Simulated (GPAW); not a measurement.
# BN (F-43m) in GPAW: notebook

The runs below take BN through relaxation of cell and atoms, with LDA, PBE, PBEsol.

Program: GPAW 26.7.0. These are calculated values, not measurements. Logs are shortened: lines on timing, memory, paths and dates and some standing lists are left out, and cuts for length are marked. The log counts tension as positive stress, the text compression.

**1. The structure**

It takes space group F-43m (No. 216, cubic). The conventional cell has a = 3.626 Å, b = 3.626 Å, c = 3.626 Å, α = 90.00°, β = 90.00°, γ = 90.00°. N (site symmetry -43m) has 4 B at 1.57 Å as nearest neighbours. B (site symmetry -43m) is surrounded by 4 N at 1.57 Å.

The cell is a database's computed one.

**2. Relaxation of cell and atoms, LDA**

Contents of run.py:

```python
from ase.filters import FrechetCellFilter
from ase.io import read, write
from ase.optimize import BFGS
from gpaw import GPAW, PW

atoms = read('BN.xyz')

calc = GPAW(mode=PW(800),
            xc='LDA',
            kpts={'size': (13, 13, 13), 'gamma': True},
            occupations={'name': 'fermi-dirac', 'width': 0.05},
            nbands=11,
            convergence={'density': 1e-05, 'forces': 0.0001},
            maxiter=150,
            txt='gpaw.txt')
atoms.calc = calc
opt = BFGS(FrechetCellFilter(atoms), trajectory='relax.traj', logfile='-')
done = opt.run(fmax=0.02, steps=60)
calc.write('gs.gpw')
write('result.traj', atoms)
print('Converged:', done)
print('Cell:', atoms.cell.cellpar().round(4))
print('Volume:', round(atoms.get_volume(), 4))
print(atoms.get_scaled_positions().round(5))
```

Contents of BN.xyz:

```xyz
2
Lattice="0.0000000000 1.8130010000 1.8130010000 1.8130010000 0.0000000000 1.8130010000 1.8130010000 1.8130010000 0.0000000000" Properties=species:S:1:pos:R:3 pbc="T T T"
N      0.9065005000      0.9065005000      0.9065005000
B      0.0000000000      0.0000000000      0.0000000000
```

Potentials or basis: the program's PAW data sets (release 1.2.1) made for this functional, pw.

The run is started by

```
> OMP_NUM_THREADS=1 python run.py
```

gpaw.txt:

```text
__  _  _
 | _ |_)|_||  |
 |__||  | ||/\| - 26.7.0

Input parameters:
  mode=PW(ecut=800.0),
  convergence={'density': 1e-05, 'forces': 0.0001},
  kpts=MonkhorstPack(size=(13, 13, 13), gamma=True),
  maxiter=150,
  nbands=11,
  occupations=Occupations(name='fermi-dirac', width=0.05),
  xc=XC(name='LDA')

Diagonalizing LCAO Hamiltonian
Converting LCAO to pw mode

          N
       B

Atoms  # Å, Bohr magnetons
|   | symbol |        x |        y |        z |    initial magnetic moments |
|---|--------|----------|----------|----------|-----------------------------|
| 0 |      N | 0.906501 | 0.906501 | 0.906501 | ( 0.0000,  0.0000,  0.0000) |
| 1 |      B | 0.000000 | 0.000000 | 0.000000 | ( 0.0000,  0.0000,  0.0000) |

Unit cell  # Å
| periodic |        x |        y |        z |  lengths |    angles |
|----------|----------|----------|----------|----------|-----------|
|      yes | 0.000000 | 1.813001 | 1.813001 | 2.563971 | 60.000000 |
|      yes | 1.813001 | 0.000000 | 1.813001 | 2.563971 | 60.000000 |
|      yes | 1.813001 | 1.813001 | 0.000000 | 2.563971 | 60.000000 |

Number of symmetries: 24
Symmetry operations  # r_c * U_cc + t_c -> r_c
|    | kind |            matrix            |
|----|------|------------------------------|
|  0 |  E   |  1, 0, 0,  0, 1, 0,  0, 0, 1 |
|  1 |  σ   |  1, 0, 0,  0, 0, 1,  0, 1, 0 |
|  2 |  σ   |  1, 0,-1,  0, 1,-1,  0, 0,-1 |
|  3 |  C3  |  1, 0,-1,  0, 0,-1,  0, 1,-1 |
|  4 |  C3  |  1,-1, 0,  0,-1, 1,  0,-1, 0 |
|  5 |  σ   |  1,-1, 0,  0,-1, 0,  0,-1, 1 |
|  6 |  σ   |  0, 1, 0,  1, 0, 0,  0, 0, 1 |
|  7 |  C3  |  0, 1, 0,  0, 0, 1,  1, 0, 0 |
|  8 |  C2  |  0, 1,-1,  1, 0,-1,  0, 0,-1 |
|  9 |  S4  |  0, 1,-1,  0, 0,-1,  1, 0,-1 |
| 10 |  C3  |  0, 0, 1,  1, 0, 0,  0, 1, 0 |
| 11 |  σ   |  0, 0, 1,  0, 1, 0,  1, 0, 0 |
| 12 |  S4  |  0, 0,-1,  1, 0,-1,  0, 1,-1 |
| 13 |  C3  |  0, 0,-1,  0, 1,-1,  1, 0,-1 |
[... 143 lines left out ...]
SCF iterations
|iter     | |      energy | eigst |  dens |force |
|---------|-|-------------|-------|-------|------|
|iter:   1| |  -20.435127 | +0.11 |       |      |
|iter:   2| |  -20.245801 | -2.03 | -0.74 |      |
|iter:   3| |  -19.497442 | -1.38 | -0.78 |      |
|iter:   4| |  -19.477189 | -2.98 | -1.39 |      |
|iter:   5| |  -19.475033 | -3.61 | -1.86 |      |
|iter:   6| |  -19.475035c| -5.29 | -2.59 |      |
|iter:   7| |  -19.475035c| -7.22 | -3.67 |      |
|iter:   8| |  -19.475035c| -7.46c| -4.40 |      |
|iter:   9| |  -19.475035c| -8.67c| -5.89c|      |
|iter:  10| |  -19.475035c| -9.66c| -6.55c|-16.21c|

Converged in 10 steps
Energy contributions relative to reference atoms: (reference = -2133.488728)

Energy contributions:
  Kinetic:          15.952159
  Coulomb:         -15.323212
  Zero:              0.101195
  External:          0.000000
  Xc:              -20.205177
  Entropy:           0.000000
  Spinorbit:         0.000000
  ----------------------------
  Free energy:     -19.475035
  Extrapolated:    -19.475035
[... 19 lines left out ...]
Gap: 4.420 eV
Transition (v -> c):
  (s=0, k=0, n=3, [0.00, 0.00, 0.00]) -> (s=0, k=77, n=4, [0.46, 0.46, 0.00])
Direct/indirect transitions are different
Direct gap: 8.652 eV
Transition at: (s=0, k=0, n=3, [0.00, 0.00, 0.00])

Stress tensor  # eV/Ang^3
|         x |         y |         z |
|-----------|-----------|-----------|
|  0.096641 | -0.000000 | -0.000000 |
| -0.000000 |  0.096641 | -0.000000 |
| -0.000000 | -0.000000 |  0.096641 |

Forces  # eV/Ang
|        x |        y |        z |
|----------|----------|----------|
| -0.00000 | -0.00000 | -0.00000 |  # N    0
|  0.00000 | -0.00000 |  0.00000 |  # B    1

Interpolating wave functions to new cell

          N
       B

Atoms  # Å, Bohr magnetons
|   | symbol |        x |         y |        z |    initial magnetic moments |
|---|--------|----------|-----------|----------|-----------------------------|
| 0 |      N | 0.902779 |  0.902779 | 0.902779 | ( 0.0000,  0.0000,  0.0000) |
| 1 |      B | 0.000000 | -0.000000 | 0.000000 | ( 0.0000,  0.0000,  0.0000) |

Unit cell  # Å
| periodic |        x |        y |        z |  lengths |    angles |
|----------|----------|----------|----------|----------|-----------|
|      yes | 0.000000 | 1.805558 | 1.805558 | 2.553445 | 60.000000 |
|      yes | 1.805558 | 0.000000 | 1.805558 | 2.553445 | 60.000000 |
|      yes | 1.805558 | 1.805558 | 0.000000 | 2.553445 | 60.000000 |

Number of symmetries: 24
Symmetry operations  # r_c * U_cc + t_c -> r_c
|    | kind |            matrix            |
|----|------|------------------------------|
|  0 |  E   |  1, 0, 0,  0, 1, 0,  0, 0, 1 |
|  1 |  σ   |  1, 0, 0,  0, 0, 1,  0, 1, 0 |
|  2 |  σ   |  1, 0,-1,  0, 1,-1,  0, 0,-1 |
|  3 |  C3  |  1, 0,-1,  0, 0,-1,  0, 1,-1 |
|  4 |  C3  |  1,-1, 0,  0,-1, 1,  0,-1, 0 |
|  5 |  σ   |  1,-1, 0,  0,-1, 0,  0,-1, 1 |
|  6 |  σ   |  0, 1, 0,  1, 0, 0,  0, 0, 1 |
|  7 |  C3  |  0, 1, 0,  0, 0, 1,  1, 0, 0 |
|  8 |  C2  |  0, 1,-1,  1, 0,-1,  0, 0,-1 |
|  9 |  S4  |  0, 1,-1,  0, 0,-1,  1, 0,-1 |
| 10 |  C3  |  0, 0, 1,  1, 0, 0,  0, 1, 0 |
| 11 |  σ   |  0, 0, 1,  0, 1, 0,  1, 0, 0 |
| 12 |  S4  |  0, 0,-1,  1, 0,-1,  0, 1,-1 |
| 13 |  C3  |  0, 0,-1,  0, 1,-1,  1, 0,-1 |
[... 143 lines left out ...]
SCF iterations
|iter     | |      energy | eigst |  dens |force |
|---------|-|-------------|-------|-------|------|
|iter:   1| |  -19.488626 | -2.01 |       |      |
|iter:   2| |  -19.488034 | -4.99 | -2.13 |      |
|iter:   3| |  -19.486013c| -3.99 | -2.19 |      |
|iter:   4| |  -19.485999c| -5.69 | -2.96 |      |
|iter:   5| |  -19.486000c| -6.23 | -3.39 |      |
|iter:   6| |  -19.486000c| -7.41c| -4.18 |      |
|iter:   7| |  -19.486000c| -7.97c| -4.96 |      |
|iter:   8| |  -19.486000c| -8.70c| -5.97c|      |
|iter:   9| |  -19.486000c| -9.75c| -6.61c|-15.42c|

Converged in 9 steps
Energy contributions relative to reference atoms: (reference = -2133.488728)

Energy contributions:
  Kinetic:          17.043814
  Coulomb:         -16.149524
  Zero:              0.101333
  External:          0.000000
  Xc:              -20.481623
  Entropy:          -0.000000
  Spinorbit:         0.000000
  ----------------------------
  Free energy:     -19.486000
  Extrapolated:    -19.486000
[... 33 lines left out ...]
Forces  # eV/Ang
|        x |        y |        z |
|----------|----------|----------|
| -0.00000 | -0.00000 | -0.00000 |  # N    0
|  0.00000 | -0.00000 |  0.00000 |  # B    1

Interpolating wave functions to new cell

          N
       B

Atoms  # Å, Bohr magnetons
|   | symbol |        x |         y |        z |    initial magnetic moments |
|---|--------|----------|-----------|----------|-----------------------------|
| 0 |      N | 0.893933 |  0.893933 | 0.893933 | ( 0.0000,  0.0000,  0.0000) |
| 1 |      B | 0.000000 | -0.000000 | 0.000000 | ( 0.0000,  0.0000,  0.0000) |

Unit cell  # Å
| periodic |         x |        y |         z |  lengths |    angles |
|----------|-----------|----------|-----------|----------|-----------|
|      yes | -0.000000 | 1.787866 |  1.787866 | 2.528424 | 60.000000 |
|      yes |  1.787866 | 0.000000 |  1.787866 | 2.528424 | 60.000000 |
|      yes |  1.787866 | 1.787866 | -0.000000 | 2.528424 | 60.000000 |

Number of symmetries: 24
Symmetry operations  # r_c * U_cc + t_c -> r_c
|    | kind |            matrix            |
|----|------|------------------------------|
|  0 |  E   |  1, 0, 0,  0, 1, 0,  0, 0, 1 |
|  1 |  σ   |  1, 0, 0,  0, 0, 1,  0, 1, 0 |
|  2 |  σ   |  1, 0,-1,  0, 1,-1,  0, 0,-1 |
|  3 |  C3  |  1, 0,-1,  0, 0,-1,  0, 1,-1 |
|  4 |  C3  |  1,-1, 0,  0,-1, 1,  0,-1, 0 |
|  5 |  σ   |  1,-1, 0,  0,-1, 0,  0,-1, 1 |
|  6 |  σ   |  0, 1, 0,  1, 0, 0,  0, 0, 1 |
|  7 |  C3  |  0, 1, 0,  0, 0, 1,  1, 0, 0 |
|  8 |  C2  |  0, 1,-1,  1, 0,-1,  0, 0,-1 |
|  9 |  S4  |  0, 1,-1,  0, 0,-1,  1, 0,-1 |
| 10 |  C3  |  0, 0, 1,  1, 0, 0,  0, 1, 0 |
| 11 |  σ   |  0, 0, 1,  0, 1, 0,  1, 0, 0 |
| 12 |  S4  |  0, 0,-1,  1, 0,-1,  0, 1,-1 |
| 13 |  C3  |  0, 0,-1,  0, 1,-1,  1, 0,-1 |
[... 143 lines left out ...]
SCF iterations
|iter     | |      energy | eigst |  dens |force |
|---------|-|-------------|-------|-------|------|
|iter:   1| |  -19.509287 | -1.26 |       |      |
|iter:   2| |  -19.505994 | -4.26 | -1.76 |      |
|iter:   3| |  -19.494536 | -3.24 | -1.81 |      |
|iter:   4| |  -19.494457 | -4.95 | -2.60 |      |
|iter:   5| |  -19.494463c| -5.50 | -3.03 |      |
|iter:   6| |  -19.494465c| -6.66 | -3.83 |      |
|iter:   7| |  -19.494465c| -8.04c| -4.63 |      |
|iter:   8| |  -19.494465c| -9.35c| -5.66c|      |
|iter:   9| |  -19.494465c|-10.96c| -6.71c|-15.91c|

Converged in 9 steps
Energy contributions relative to reference atoms: (reference = -2133.488728)

Energy contributions:
  Kinetic:          19.729556
  Coulomb:         -18.172945
  Zero:              0.101161
  External:          0.000000
  Xc:              -21.152237
  Entropy:           0.000000
  Spinorbit:         0.000000
  ----------------------------
  Free energy:     -19.494465
  Extrapolated:    -19.494465
[... 19 lines left out ...]
Gap: 4.474 eV
Transition (v -> c):
  (s=0, k=0, n=3, [0.00, 0.00, 0.00]) -> (s=0, k=77, n=4, [0.46, 0.46, 0.00])
Direct/indirect transitions are different
Direct gap: 8.851 eV
Transition at: (s=0, k=0, n=3, [0.00, 0.00, 0.00])

Stress tensor  # eV/Ang^3
|         x |         y |         z |
|-----------|-----------|-----------|
| -0.002409 |  0.000000 |  0.000000 |
|  0.000000 | -0.002409 | -0.000000 |
|  0.000000 | -0.000000 | -0.002409 |

Forces  # eV/Ang
|        x |       y |        z |
|----------|---------|----------|
| -0.00000 | 0.00000 | -0.00000 |  # N    0
| -0.00000 | 0.00000 | -0.00000 |  # B    1

# Writing to gs.gpw (mode='')
```

It took 32 s on 1 thread of Arm Neoverse V2, shared host; peak memory 0.17 GiB.

Results:

| Property | Result |
| --- | --- |
| Free energy | -19.4945 eV |
| Relaxed volume | 5.71 Å³/atom |
| Relaxed cell | a = 2.528 Å, b = 2.528 Å, c = 2.528 Å, α = 60.00°, β = 60.00°, γ = 60.00° |
| Space group after relaxing (to 0.05 Å) | F-43m (No. 216) |
| Energy gained by relaxing | 9.7 meV/atom |
| Ionic steps | 3 |
| Pressure after relaxing | 0.4 GPa |
| Band gap on the k mesh | 4.47 eV, indirect (least direct gap 8.85 eV) |

Step by step:
```csv
step,energy change (eV),largest force (eV/Å),pressure (GPa),volume (Å³)
1,0.0000,0.0000,-15.48,11.92
2,-0.0110,0.0000,-11.06,11.77
3,-0.0194,0.0000,0.39,11.43
```

Final structure:
```
N B
1.0
     0.00000    1.78787    1.78787
     1.78787    0.00000    1.78787
     1.78787    1.78787    0.00000
N B
1 1
Direct
  0.25000 0.25000 0.25000
  0.00000 0.00000 0.00000
```

Caveat: the real-space grid changes only in steps as the cell moves; an odd mesh through Γ misses points on the zone boundary, where band edges often lie. A hybrid or GW would open this gap; LDA tends to underestimate it.

**3. Relaxation of cell and atoms, PBE**

run.py: that of step 2 with these lines changed.

```diff
@@ -8,3 +8,3 @@
 calc = GPAW(mode=PW(800),
-            xc='LDA',
+            xc='PBE',
             kpts={'size': (13, 13, 13), 'gamma': True},
```

BN.xyz is that of step 2.

Potentials or basis: GPAW PAW data sets (gpaw-data 1.2.1), pw.

The run is started by

```
> OMP_NUM_THREADS=1 python run.py
```

Wall time 30 s (1 thread of Arm Neoverse V2, shared host); peak memory 0.17 GiB.

Results (log left out):

| Item | Value |
| --- | --- |
| Free energy | -17.5036 eV |
| Relaxed volume | 5.93 Å³/atom |
| Relaxed cell | a = 2.560 Å, b = 2.560 Å, c = 2.560 Å, α = 60.00°, β = 60.00°, γ = 60.00° |
| Space group after relaxing (to 0.05 Å) | F-43m (No. 216) |
| Energy gained by relaxing | -0.1 meV/atom |
| Ionic steps | 3 |
| Pressure after relaxing | 0.0 GPa |
| Band gap on the k mesh | 4.54 eV, indirect (least direct gap 8.81 eV) |

Step by step:
| step | energy change (eV) | largest force (eV/Å) | pressure (GPa) | volume (Å³) |
| --- | --- | --- | --- | --- |
| 1 | 0.0000 | 0.0000 | -1.60 | 11.92 |
| 2 | 0.0000 | 0.0000 | -1.13 | 11.90 |
| 3 | 0.0001 | 0.0000 | 0.01 | 11.87 |

Final structure:
```
N B
1.0
     0.00000    1.81040    1.81040
     1.81040    0.00000    1.81040
     1.81040    1.81040    0.00000
N B
1 1
Direct
  0.25000 0.25000 0.25000
  0.00000 0.00000 0.00000
```

Levels at points of the mesh, in eV from the valence-band top:
| k point | band 2 | band 3 | band 4 | band 5 | band 6 | band 7 |
| --- | --- | --- | --- | --- | --- | --- |
| (0.00, 0.00, 0.00) | 0.00 | 0.00 | 0.00 | 8.81 | 8.81 | 8.81 |

Caveat: the real-space grid changes only in steps as the cell moves; an odd mesh through Γ misses points on the zone boundary, where band edges often lie.

(Part 1 of 2 ends here.)
